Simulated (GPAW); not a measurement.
# PbO2 (Fm-3m) in GPAW: settings compared, part 2 of 2

GPAW 26.7.0.

**4. Band structure, BLYP+D3(BJ), spin-orbit coupling, no magnetisation**

File run.py:

```python
import numpy as np
from ase.calculators.mixing import SumCalculator
from ase.dft.bandgap import bandgap
from ase.io import read, write
from ase.units import GPa
from dftd3.ase import DFTD3
from gpaw import GPAW, PW, setup_paths
from gpaw.spinorbit import soc_eigenstates

setup_paths.insert(0, '.')

atoms = read('PbO2.cif')

calc = GPAW(mode=PW(800),
            xc='BLYP',
            kpts={'size': (9, 9, 9), 'gamma': True},
            occupations={'name': 'fermi-dirac', 'width': 0.05},
            nbands=24,
            convergence={'density': 1e-05, 'energy': 1e-05},
            maxiter=150,
            txt='gpaw.txt')
atoms.calc = SumCalculator([calc, DFTD3(method='blyp', damping='d3bj')])
energy = atoms.get_potential_energy()
forces = atoms.get_forces()
stress = atoms.get_stress()
calc.write('gs.gpw')
write('result.traj', atoms)
print(f'Energy: {energy:.6f} eV')
print('Forces (eV/A):')
print(forces.round(4))
print('Stress (GPa):', (stress / GPa).round(3))
print('Fermi level:', round(calc.get_fermi_level(), 4), 'eV')
print(f'Gap: {bandgap(calc)[0]:.4f} eV, direct: {bandgap(calc, direct=True)[0]:.4f} eV')

path = atoms.cell.bandpath('GXWKGLUWLK,UX', npoints=60, eps=1e-4)
bs_calc = calc.fixed_density(kpts=path, symmetry='off', nbands=35,
                             convergence={'bands': 'CBM+6.0', 'eigenstates': 1e-6}, txt='bands.txt')
bs = bs_calc.band_structure()
bs.write('bs.json')
print(f'Gap on the path: {bandgap(bs_calc)[0]:.4f} eV')

soc = soc_eigenstates(bs_calc, theta=90, phi=45)
np.savetxt('soc_bands.dat', soc.eigenvalues(), fmt='%.4f')
mesh = soc_eigenstates('gs.gpw', theta=90, phi=45)
np.savetxt('soc_mesh.dat', mesh.eigenvalues(), fmt='%.4f')
print('Fermi level with spin-orbit coupling:', round(mesh.fermi_level, 4), 'eV')
```

File PbO2.cif:

```cif
data_PbO2
_cell_length_a 3.82119373
_cell_length_b 3.82119373
_cell_length_c 3.82119373
_cell_angle_alpha 60.00000000
_cell_angle_beta 60.00000000
_cell_angle_gamma 60.00000000
_space_group_name_H-M_alt 'P1'
_space_group_name_Hall 'P 1'
_space_group_IT_number 1
loop_
_space_group_symop_operation_xyz
'x,y,z'
loop_
_atom_site_label
_atom_site_type_symbol
_atom_site_symmetry_multiplicity
_atom_site_Wyckoff_symbol
_atom_site_fract_x
_atom_site_fract_y
_atom_site_fract_z
_atom_site_occupancy
Pb1 Pb 1 a 0.0000000000 0.0000000000 0.0000000000 1
O1 O 1 a 0.7500000000 0.7500000000 0.7500000000 1
O2 O 1 a 0.2500000000 0.2500000000 0.2500000000 1
```

Potentials or basis: PAW data sets generated in the run's folder for this functional, pw.

Command:

```
gpaw-setup -f BLYP O Pb
OMP_NUM_THREADS=1 python run.py
```

gpaw.txt:

```text
__  _  _
 | _ |_)|_||  |
 |__||  | ||/\| - 26.7.0

Input parameters:
  mode=PW(ecut=800.0),
  convergence={'density': 1e-05, 'energy': 1e-05},
  kpts=MonkhorstPack(size=(9, 9, 9), gamma=True),
  maxiter=150,
  nbands=24,
  occupations=Occupations(name='fermi-dirac', width=0.05),
  xc=XC(name='BLYP')

Diagonalizing LCAO Hamiltonian
Converting LCAO to pw mode

                       O

            O
       Pb

Atoms  # Å, Bohr magnetons
|   | symbol |        x |        y |        z |    initial magnetic moments |
|---|--------|----------|----------|----------|-----------------------------|
| 0 |     Pb | 0.000000 | 0.000000 | 0.000000 | ( 0.0000,  0.0000,  0.0000) |
| 1 |      O | 5.731791 | 3.309251 | 2.339994 | ( 0.0000,  0.0000,  0.0000) |
| 2 |      O | 1.910597 | 1.103084 | 0.779998 | ( 0.0000,  0.0000,  0.0000) |

Unit cell  # Å
| periodic |        x |        y |        z |  lengths |    angles |
|----------|----------|----------|----------|----------|-----------|
|      yes | 3.821194 | 0.000000 | 0.000000 | 3.821194 | 60.000000 |
|      yes | 1.910597 | 3.309251 | 0.000000 | 3.821194 | 60.000000 |
|      yes | 1.910597 | 1.103084 | 3.119992 | 3.821194 | 60.000000 |

Number of symmetries: 48
Symmetry operations  # r_c * U_cc + t_c -> r_c
|    | kind |            matrix            |
|----|------|------------------------------|
|  0 |  σ   |  1, 0, 0,  1, 0,-1,  1,-1, 0 |
|  1 |  C2  |  1, 0, 0,  1,-1, 0,  1, 0,-1 |
|  2 |  E   |  1, 0, 0,  0, 1, 0,  0, 0, 1 |
|  3 |  σ   |  1, 0, 0,  0, 0, 1,  0, 1, 0 |
|  4 |  C4  |  1, 0,-1,  1, 0, 0,  1,-1, 0 |
[... 167 lines left out ...]
- Maximum integral of absolute [eigenst]ate change: 4e-08 eV^2 / valence electron
maximum number of iterations: 150

SCF iterations
|iter     | |      energy | eigst |  dens |
|---------|-|-------------|-------|-------|
|iter:   1| |  -18.155566 | +0.04 |       |
|iter:   2| |  -17.268427 | -1.52 | -0.86 |
|iter:   3| |  -15.151938 | -0.74 | -0.92 |
|iter:   4| |  -15.142253 | -2.96 | -1.52 |
|iter:   5| |  -15.143056 | -3.17 | -1.79 |
|iter:   6| |  -15.143258 | -4.61 | -2.94 |
|iter:   7| |  -15.143310c| -5.27 | -3.34 |
|iter:   8| |  -15.143312c| -6.60 | -4.09 |
|iter:   9| |  -15.143312c| -7.56c| -4.70 |
|iter:  10| |  -15.143312c| -8.30c| -5.47c|

Converged in 10 steps
Energy contributions relative to reference atoms: (reference = -571389.338578)

Energy contributions:
  Kinetic:          31.574689
  Coulomb:         -28.017532
  Zero:              0.092288
  External:          0.000000
  Xc:              -18.789788
  Entropy:          -0.005939
  Spinorbit:         0.000000
  ----------------------------
  Free energy:     -15.146281
  Extrapolated:    -15.143312

dipole moment: (-31.286511, -18.063276, -12.772665)  # |e|*Ang

Fermi level: 6.739
Eigenvalues  # (at kpt = [0.000, 0.000, 0.000])
| band index |      eig [eV] | occ [0-2] |
|------------|---------------|-----------|
|          0 |       -11.633 |     2.000 |
|        ... |               |           |
|          6 |        -8.663 |     2.000 |
|          7 |         4.086 |     2.000 |
|          8 |         4.824 |     2.000 |
|          9 |         4.824 |     2.000 |
|         10 |         4.824 |     2.000 |
|         11 |         5.552 |     2.000 |
[... 8 lines left out ...]
|         20 |        27.069 |     0.000 |
|         21 |        27.069 |     0.000 |
|        ... |               |           |
|         23 |        28.715 |     0.000 |

No gap
No difference between direct/indirect transitions

Forces  # eV/Ang
|        x |        y |        z |
|----------|----------|----------|
| -0.00000 | -0.00000 |  0.00000 |  # Pb   0
|  0.00000 | -0.00000 |  0.00000 |  # O    1
|  0.00000 | -0.00000 | -0.00000 |  # O    2

Stress tensor  # eV/Ang^3
|         x |         y |         z |
|-----------|-----------|-----------|
| -0.031651 |  0.000000 |  0.000000 |
|  0.000000 | -0.031651 | -0.000000 |
|  0.000000 | -0.000000 | -0.031651 |

# Writing to gs.gpw (mode='')
```

It took 77 s on 1 thread of Arm Neoverse V1, shared host; peak memory 0.41 GiB.

Results:

```
Free energy                : -16.6773 eV
Pressure                   : -1.2 GPa
Band gap along the path    : none (metal or under the smearing width)
Dispersion energy per atom : -0.510 eV
```

Levels at the corners of the path, in eV from the Fermi level:
```csv
point,band 22,band 23,band 24,band 25,band 26,band 27,band 28,band 29,band 30
Γ,-1.82,-1.51,-1.51,-1.09,-1.09,-1.09,-1.09,4.95,4.95
X,-0.24,-0.17,-0.17,-0.10,-0.10,1.71,1.71,5.82,5.82
W,-2.39,-0.39,-0.39,0.01,0.01,2.24,2.24,7.11,7.13
K,-1.27,-0.47,-0.47,-0.23,-0.23,2.15,2.15,6.85,6.85
Γ,-1.82,-1.51,-1.51,-1.09,-1.09,-1.09,-1.09,4.95,4.95
L,-2.54,-1.43,-1.43,-1.30,-1.30,2.56,2.56,6.67,6.67
U,-1.27,-0.47,-0.47,-0.23,-0.23,2.15,2.15,6.83,6.84
W,-2.39,-0.39,-0.39,0.01,0.01,2.24,2.24,7.11,7.13
L,-2.54,-1.43,-1.43,-1.30,-1.30,2.56,2.56,6.67,6.67
K,-1.27,-0.47,-0.47,-0.23,-0.23,2.15,2.15,6.85,6.85
U,-1.27,-0.47,-0.47,-0.23,-0.23,2.15,2.15,6.83,6.84
X,-0.24,-0.17,-0.17,-0.10,-0.10,1.71,1.71,5.82,5.82
```

Caveat: spin-orbit coupling was added after a scalar SCF, so levels and gaps hold it while energy, forces, pressure and moments don't; this program's spin-orbit splittings come out too wide for heavy elements; pairwise dispersion overbinds metals, which lowers pressure and volume.

**5. The runs side by side**

```tsv
task	level	potentials or basis	spin	cell	k mesh	data set	band path	band points	spin axis theta (degrees)	spin axis phi (degrees)	mesh quality	pressure (GPa)
equation of state	rSCAN	JTH PAW 2.0, PBE, pw	collinear, ferromagnetic start	as given	5 × 5 × 5	O jth, Pb jth	-	-	-	-	coarse	-
band structure	PBEsol	PAW data sets generated in the run's folder for this functional, pw	collinear, ferromagnetic start	cell strained at random at fixed volume	5 × 5 × 4	-	XGY,LGZ,NGM,RG	100	-	-	coarse	-7.2
band structure	BLYP+D3(BJ)	PAW data sets generated in the run's folder for this functional, pw	SOC, no magnetisation	as given	9 × 9 × 9	-	GXWKGLUWLK,UX	60	90	45	not flagged	-1.2
```

Alike in all rows: cutoff (eV) 800; smearing fermi-dirac 0.05 eV.

Caveats: some runs use coarse meshes; the program truncates these outside data sets (some runs); the PAW data sets were made with another functional, which shifts forces and pressure a little (some runs); spin-orbit coupling is left out, which moves the levels of the heavy elements (some runs); spin-orbit coupling was added after a scalar SCF, so levels and gaps hold it while energy, forces, pressure and moments don't (some runs); this program's spin-orbit splittings come out too wide for heavy elements (some runs); pairwise dispersion overbinds metals, which lowers pressure and volume (some runs).

Total energies depend on the potentials used, so only differences within one code and one set of settings carry meaning.
